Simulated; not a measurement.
# Cancellation of cutoff errors in MgRh

All numbers below come from an electronic-structure code, DFT PBEsol, scalar-relativistic, plane waves, PAW.

```
CELL_PARAMETERS angstrom
3.09920 0.00000 0.00000
0.00000 3.09920 0.00000
0.00000 0.00000 3.09920
ATOMIC_POSITIONS crystal
Mg 0.00000 0.00000 0.00000
Rh 0.50000 0.50000 0.50000
```

```json
{"Γ-centred k-mesh": "14×14×14", "occupation rule": "Gaussian smearing, 0.1 eV", "spin treatment": "unpolarised"}
```

A second cell has all atoms moved and the lattice slightly strained:

```yaml
crystal:
  lattice:
    - [3.11265, -0.02336, -0.01133]
    - [-0.02336, 3.16623, -0.00054]
    - [-0.01133, -0.00054, 3.06624]
  atoms:
    - { symbol: Mg, position: [0.00373, 0.99568, 0.99386] }
    - { symbol: Rh, position: [0.51478, 0.51222, 0.50259] }
```

It ran on a 10×10×10 mesh, another than the first cell's, which shifts the difference by nearly the same amount at every cutoff. Both were run at several values of the cutoff; energies per atom at zero smearing, errors against the largest value (420 eV), which isn't proved converged itself.

| cutoff | error, first cell (meV) | error, second cell (meV) |
| --- | --- | --- |
| 250 eV | 879.32 | 880.53 |
| 300 eV | 100.16 | 99.58 |
| 350 eV | 6.41 | 6.31 |

At the largest value the second cell lies 15.61 meV/atom above the first. What is the error of that difference at each value, and where does each quantity come within 1 meV/atom?

The error of the difference is the second cell's error less the first's:
| cutoff | difference (meV) | its error (meV) |
| --- | --- | --- |
| 250 eV | 16.82 | 1.20 |
| 300 eV | 15.03 | -0.59 |
| 350 eV | 15.52 | -0.10 |

No value below the largest brings the first cell's total energy within 1 meV/atom, while the difference is there from 300 eV on. Most of the error cancels, by a factor of about 171 in the median. A missing short wave mostly misdescribes the region near each nucleus, which both cells share; what doesn't cancel comes largely from the change of volume and bonding.

1 further run of this set isn't shown.

Run times: 8 timed runs behind this (PBEsol single point; inputs of 2 atoms) took 1.1 to 11 s of wall time each (median 4 s), on 2 threads (processor not recorded). The program was a development build.
